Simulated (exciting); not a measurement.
# RbCl (Pm-3m) in exciting: single point with PBEsol

Aim: the single point of RbCl with PBEsol.

Program: exciting sodium. These are calculated values, not measurements. Logs are shortened: lines on timing, memory, paths and dates and some standing lists are left out, and cuts for length are marked.

## 1. Starting point

The structure is cubic, space group Pm-3m (No. 221). Conventional cell: a = 3.936 Å, b = 3.936 Å, c = 3.936 Å, α = 90.00°, β = 90.00°, γ = 90.00°. Rb (site symmetry m-3m) has 8 Cl at 3.41 Å as nearest neighbours. Cl (site symmetry m-3m) is surrounded by 8 Rb at 3.41 Å.

Measurements of this composition are mostly on another form, of space group No. 225.

## 2. Single point, PBEsol

Contents of input.xml:

```xml
<input>
  <title>RbCl</title>
  <structure speciespath="./" tshift="false">
    <crystal scale="1">
      <basevect>7.437906298504 0.000000000000 0.000000000000</basevect>
      <basevect>0.000000000000 7.437906298504 0.000000000000</basevect>
      <basevect>0.000000000000 0.000000000000 7.437906298504</basevect>
    </crystal>
    <species speciesfile="Rb.xml" rmt="2.29">
      <atom coord="0.000000000000 0.000000000000 0.000000000000"/>
    </species>
    <species speciesfile="Cl.xml" rmt="1.9">
      <atom coord="0.500000000000 0.500000000000 0.500000000000"/>
    </species>
  </structure>
  <groundstate do="fromscratch" ngridk="4 4 4" rgkmax="7" gmaxvr="14" lmaxapw="10" lmaxmat="10" lmaxvr="8" xctype="GGA_PBE_SOL" stype="Gaussian" swidth="0.00099223" nempty="10" ValenceRelativity="iora*" epsengy="1e-06" epspot="1e-06" maxscl="80" tforce="true" outputlevel="normal"/>
</input>
```

Potentials or basis: all-electron LAPW+lo, shipped species files, valence relativity iora*.

Launch:

```
$ OMP_NUM_THREADS=4 exciting_smp
```

INFO.OUT:

```text
================================================================================
EXCITING SODIUM started
[... 10 lines left out ...]

 Lattice vectors (cartesian) :
      7.4379062985      0.0000000000      0.0000000000
      0.0000000000      7.4379062985      0.0000000000
      0.0000000000      0.0000000000      7.4379062985

 Reciprocal lattice vectors (cartesian) :
      0.8447518771      0.0000000000      0.0000000000
      0.0000000000      0.8447518771      0.0000000000
      0.0000000000      0.0000000000      0.8447518771

 Unit cell volume                           :     411.4832000871
 Brillouin zone volume                      :       0.6028197831

 Species :    1 (Rb)
     parameters loaded from                 :    Rb.xml
     name                                   :    rubidium
     nuclear charge                         :     -37.00000000
     electronic charge                      :      37.00000000
     atomic mass                            :  155798.26850000
     muffin-tin radius                      :       2.29000000
     # of radial points in muffin-tin       :     400

     atomic positions (lattice) :
       1 :   0.00000000  0.00000000  0.00000000

 Species :    2 (Cl)
     parameters loaded from                 :    Cl.xml
     name                                   :    chlorine
     nuclear charge                         :     -17.00000000
     electronic charge                      :      17.00000000
     atomic mass                            :   64626.31859000
     muffin-tin radius                      :       1.90000000
     # of radial points in muffin-tin       :     300

     atomic positions (lattice) :
       1 :   0.50000000  0.50000000  0.50000000

 Total number of atoms per unit cell        :       2

 Spin treatment                             :    spin-unpolarised

 Number of Bravais lattice symmetries       :      48
 Number of crystal symmetries               :      48

 k-point grid                               :       4    4    4
 Total number of k-points                   :      10
 k-point set is reduced with crystal symmetries

 R^MT_min * |G+k|_max (rgkmax)              :       7.00000000
 Species with R^MT_min                      :       2 (Cl)
 Maximum |G+k| for APW functions            :       3.68421053
 Maximum |G| for potential and density      :      14.00000000

 G-vector grid sizes                        :      36    36    36
 Total number of G-vectors                  :   19093

 Maximum angular momentum used for
     APW functions                          :      10
     computing H and O matrix elements      :      10
     potential and density                  :       8
     inner part of muffin-tin               :       2

 Total nuclear charge                       :     -54.00000000
 Total electronic charge                    :      54.00000000
 Total core charge                          :      38.00000000
 Total valence charge                       :      16.00000000

 Number of empty states                     :      10
 Total number of valence states             :      19

 Maximum Hamiltonian size                   :     377
 Maximum number of plane-waves              :     365
 Total number of local-orbitals             :      12

 Exchange-correlation type                  :      22
     PBEsol, Phys. Rev. Lett. 100, 136406 (2008)
     Generalised gradient approximation (GGA)

 Smearing scheme                            :    Gaussian
 Smearing width                             :       0.00099223

 Using multisecant Broyden potential mixing
[... 16 lines left out ...]
+ SCF iteration number :    1                                                  +
++++++++++++++++++++++++++++++++++++++++++++++++++++++++++++++++++++++++++++++++
 Total energy                               :     -3440.72144061
 _______________________________________________________________
 Fermi energy                               :         0.09488897
 Kinetic energy                             :      3527.56337142
 Coulomb energy                             :     -6841.68106809
 Exchange energy                            :      -123.74608152
 Correlation energy                         :        -2.85766242

 DOS at Fermi energy (states/Ha/cell)       :         0.00000000

 Electron charges :
     core                                   :        38.00000000
     core leakage                           :         0.00066649
     valence                                :        16.00000000
     interstitial                           :         4.32726639
     charge in muffin-tin spheres :
                  atom     1    Rb          :        34.76831777
                  atom     2    Cl          :        14.90441584
     total charge in muffin-tins            :        49.67273361
     total charge                           :        54.00000000

 Estimated fundamental gap                  :         0.21014385
        valence-band maximum at    6      0.5000  0.5000  0.0000
     conduction-band minimum at    1      0.0000  0.0000  0.0000

++++++++++++++++++++++++++++++++++++++++++++++++++++++++++++++++++++++++++++++++
+ SCF iteration number :    2                                                  +
++++++++++++++++++++++++++++++++++++++++++++++++++++++++++++++++++++++++++++++++
 Total energy                               :     -3440.64510600
 _______________________________________________________________
 Fermi energy                               :         0.10896754
 Kinetic energy                             :      3527.35038536
 Coulomb energy                             :     -6841.43240844
 Exchange energy                            :      -123.70544473
 Correlation energy                         :        -2.85763819

 DOS at Fermi energy (states/Ha/cell)       :         0.00000000

 Electron charges :
     core                                   :        38.00000000
     core leakage                           :         0.00066379
     valence                                :        16.00000000
     interstitial                           :         4.40248311
     charge in muffin-tin spheres :
                  atom     1    Rb          :        34.80088788
                  atom     2    Cl          :        14.79662901
     total charge in muffin-tins            :        49.59751689
     total charge                           :        54.00000000
[... 538 lines left out ...]
++++++++++++++++++++++++++++++++++++++++++++++++++++++++++++++++++++++++++++++++
+ SCF iteration number :   19                                                  +
++++++++++++++++++++++++++++++++++++++++++++++++++++++++++++++++++++++++++++++++
 Total energy                               :     -3440.58604830
 _______________________________________________________________
 Fermi energy                               :         0.12661096
 Kinetic energy                             :      3527.11287307
 Coulomb energy                             :     -6841.16731104
 Exchange energy                            :      -123.67391975
 Correlation energy                         :        -2.85769059

 DOS at Fermi energy (states/Ha/cell)       :         0.00000000

 Electron charges :
     core                                   :        38.00000000
     core leakage                           :         0.00066251
     valence                                :        16.00000000
     interstitial                           :         4.45901896
     charge in muffin-tin spheres :
                  atom     1    Rb          :        34.83716246
                  atom     2    Cl          :        14.70381858
     total charge in muffin-tins            :        49.54098104
     total charge                           :        54.00000000

 Estimated fundamental gap                  :         0.17578176
        valence-band maximum at    6      0.5000  0.5000  0.0000
     conduction-band minimum at    1      0.0000  0.0000  0.0000

 RMS change in effective potential (target) :  0.191770E-08  ( 0.100000E-05)
 Absolute change in total energy   (target) :  0.172555E-06  ( 0.100000E-05)
 Charge distance                   (target) :  0.109257E-09  ( 0.100000E-04)
 Abs. change in max-nonIBS-force   (target) :   0.00000      ( 0.500000E-04)

++++++++++++++++++++++++++++++++++++++++++++++++++++++++++++++++++++++++++++++++
| Convergency criteria checked for the last 2 iterations                       +
| Convergence targets achieved. Performing final SCF iteration                 +
++++++++++++++++++++++++++++++++++++++++++++++++++++++++++++++++++++++++++++++++
 Total energy                               :     -3440.58604870
 _______________________________________________________________
 Fermi energy                               :         0.12661096
 Kinetic energy                             :      3527.11287295
 Coulomb energy                             :     -6841.16731130
 Exchange energy                            :      -123.67391976
 Correlation energy                         :        -2.85769059

 DOS at Fermi energy (states/Ha/cell)       :         0.00000000

 Electron charges :
     core                                   :        38.00000000
     core leakage                           :         0.00066251
     valence                                :        16.00000000
     interstitial                           :         4.45901896
     charge in muffin-tin spheres :
                  atom     1    Rb          :        34.83716246
                  atom     2    Cl          :        14.70381858
     total charge in muffin-tins            :        49.54098104
     total charge                           :        54.00000000

 Estimated fundamental gap                  :         0.17578176
        valence-band maximum at    6      0.5000  0.5000  0.0000
     conduction-band minimum at    1      0.0000  0.0000  0.0000

++++++++++++++++++++++++++++++++++++++++++++++++++++++++++++++++++++++++++++++++
+ Self-consistent loop stopped                                                 +
++++++++++++++++++++++++++++++++++++++++++++++++++++++++++++++++++++++++++++++++
 STATE.OUT is written

--------------------------------------------------------------------------------
- Writing atomic positions and forces                                          -
--------------------------------------------------------------------------------

 Atomic positions (lattice) :
 atom     1  Rb  :     0.00000000    0.00000000    0.00000000
 atom     2  Cl  :     0.50000000    0.50000000    0.50000000

 Total atomic forces including IBS (cartesian) :
 atom     1  Rb  :    -0.00000000    0.00000000    0.00000000
 atom     2  Cl  :     0.00000000   -0.00000000    0.00000000

 Atomic force components including IBS (cartesian) :
 atom     1  Rb  :    -0.00000000   -0.00000000   -0.00000000   HF force
                 :     0.00000000    0.00000000    0.00000000   core correction
                 :    -0.00000000   -0.00000000   -0.00000000   IBS correction
 atom     2  Cl  :     0.00000000    0.00000000    0.00000000   HF force
                 :    -0.00000000   -0.00000000    0.00000000   core correction
                 :     0.00000000    0.00000000    0.00000000   IBS correction

********************************************************************************
[... 7 lines left out ...]
| EXCITING SODIUM stopped                                                      =
================================================================================
```

It took 30 s on 4 threads of Intel Xeon 6975P-C (Granite Rapids), shared host; peak memory 0.15 GiB.

What came out:

- Free energy: -93623.1159 eV
- Band gap on the k mesh: 4.78 eV, indirect (least direct gap 4.88 eV)
- All electrons inside the program's atomic spheres: Rb 34.84; Cl 14.70 (radii Rb 2.29, Cl 1.9 bohr)

A k mesh can miss the band edges. Expect the measured gap to be larger: semilocal functionals such as PBEsol lack the derivative discontinuity.
